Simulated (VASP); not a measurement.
## Os: single point with PBEsol

Os:

```
Os
1.0
     0.00000    2.00778    2.00778
     2.00778    0.00000    2.00778
     2.00778    2.00778    0.00000
Os
1
Direct
  0.00000 0.00000 0.00000
```

This isn't the form of Os at room conditions, which is hcp.

```
Program             : VASP 6.6.1
Task                : single point
Functional          : PBEsol
Potentials or basis : VASP PAW PBE potentials, release 64 (Os)
Cutoff              : 520 eV
k mesh              : 10 × 10 × 10
Occupations         : methfessel-paxton, width 0.1 eV
Spin                : no spin polarisation
```

```
Pressure               : -44.2 GPa
Band gap on the k mesh : none (metal or under the smearing width)
```

Levels at points of the mesh, in eV from the Fermi level:
| k point | band 1 | band 2 | band 3 | band 4 | band 5 | band 6 | band 7 | band 8 |
| --- | --- | --- | --- | --- | --- | --- | --- | --- |
| (0.00, 0.00, 0.00) | -9.64 | -2.47 | -2.47 | -2.47 | -0.02 | -0.02 | 14.24 | 19.21 |
| (0.50, 0.00, 0.00) | -6.53 | -2.58 | -2.58 | -0.19 | 1.89 | 1.89 | 7.20 | 13.74 |
| (0.50, 0.50, 0.00) | -6.25 | -5.64 | 1.85 | 2.03 | 2.42 | 2.42 | 9.97 | 11.29 |

Run time: 4.2 s on 1 thread of Intel(R) Xeon(R) 6975P-C (Granite Rapids) (shared host), peak memory 0.14 GiB.

Caveat: the pressure on the cell as given is tens of GPa; the PAW data sets were made with another functional, which shifts forces and pressure a little. Spin-orbit coupling is left out, which matters for the levels of Os.
